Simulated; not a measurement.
NbH2: vibrational free energy, entropy and heat capacity at 0.98 times its equilibrium volume

All numbers below come from DFT PBE, scalar-relativistic, plane waves, PAW. Plane waves to 420 eV; Γ-centred k mesh 16×16×16; Fermi-Dirac smearing of 0.15 eV. No spin polarisation. Phonons by linear response, acoustic sum rule imposed.

The cell, relaxed in shape and atoms at 0.98 times its equilibrium volume:
```cif
data_structure
_symmetry_space_group_name_H-M 'Fm-3m'
_symmetry_Int_Tables_number 225
_cell_length_a 4.5322
_cell_length_b 4.5322
_cell_length_c 4.5322
_cell_angle_alpha 90.000
_cell_angle_beta 90.000
_cell_angle_gamma 90.000
_cell_volume 93.09
loop_
_atom_site_label
_atom_site_type_symbol
_atom_site_symmetry_multiplicity
_atom_site_Wyckoff_symbol
_atom_site_fract_x
_atom_site_fract_y
_atom_site_fract_z
_atom_site_occupancy
Nb1 Nb 4 a 0.00000 0.00000 0.00000 1
H1 H 8 c 0.25000 0.75000 0.75000 1
```

In a metal, frequencies and elastic constants depend on the k mesh and the smearing, soft modes and shear constants most.

Force constants from linear response on a 4×4×4 q mesh, interpolated to a fine mesh.

Phonon density of states, in bins of 20 cm⁻¹:
| bin centre (cm⁻¹) | share of modes (%) |
| --- | --- |
| 10 | 0.0 |
| 30 | 0.1 |
| 50 | 0.4 |
| 70 | 0.7 |
| 90 | 1.3 |
| 110 | 2.5 |
| 130 | 4.3 |
| 150 | 8.2 |
| 170 | 4.3 |
| 190 | 4.5 |
| 210 | 6.9 |
| 230 | 0.0 |
| 250 | 0.0 |
| 270 | 0.0 |
| 290 | 0.0 |
| 310 | 0.0 |
| 330 | 0.0 |
| 350 | 0.0 |
| 370 | 0.0 |
| 390 | 0.0 |
| 410 | 0.0 |
| 430 | 0.0 |
| 450 | 0.0 |
| 470 | 0.0 |
| 490 | 0.0 |
| 510 | 0.0 |
| 530 | 0.0 |
| 550 | 0.0 |
| 570 | 0.0 |
| 590 | 0.0 |
| 610 | 0.0 |
| 630 | 0.0 |
| 650 | 0.0 |
| 670 | 0.0 |
| 690 | 0.0 |
| 710 | 0.0 |
| 730 | 0.0 |
| 750 | 0.0 |
| 770 | 0.0 |
| 790 | 0.0 |
| 810 | 0.0 |
| 830 | 0.0 |
| 850 | 0.0 |
| 870 | 0.0 |
| 890 | 0.0 |
| 910 | 0.0 |
| 930 | 0.0 |
| 950 | 0.0 |
| 970 | 0.0 |
| 990 | 0.0 |
| 1010 | 0.0 |
| 1030 | 0.0 |
| 1050 | 0.0 |
| 1070 | 0.0 |
| 1090 | 1.1 |
| 1110 | 1.8 |
| 1130 | 2.1 |
| 1150 | 2.7 |
| 1170 | 6.7 |
| 1190 | 5.5 |
| 1210 | 5.2 |
| 1230 | 5.1 |
| 1250 | 3.2 |
| 1270 | 3.9 |
| 1290 | 11.1 |
| 1310 | 8.5 |
| 1330 | 4.4 |
| 1350 | 1.8 |
| 1370 | 2.5 |
| 1390 | 1.0 |

Problem. Give the zero-point energy per atom.

Solution. 164.6 meV.

Problem. How large are the vibrational entropy and heat capacity at 300 K?

Solution. S = 1.37 k_B and C_V = 1.14 k_B per atom, 38 % of the Dulong–Petit value.

Problem. Tabulate them against temperature.

Solution.
| T (K) | F_vib (meV/atom) | S (k_B/atom) | C_V (k_B/atom) |
| --- | --- | --- | --- |
| 100 | 163.4 | 0.41 | 0.66 |
| 200 | 157.3 | 0.96 | 0.92 |
| 300 | 147.2 | 1.37 | 1.14 |
| 400 | 133.8 | 1.74 | 1.44 |
| 500 | 117.3 | 2.09 | 1.74 |
| 600 | 97.7 | 2.43 | 1.98 |
| 700 | 75.4 | 2.75 | 2.18 |
| 800 | 50.3 | 3.06 | 2.33 |
| 900 | 22.7 | 3.34 | 2.44 |
| 1000 | -7.2 | 3.60 | 2.53 |

Time and hardware: the PBE phonon run behind this took 6.4 min on 2 threads (processor not recorded). The program was a development build.
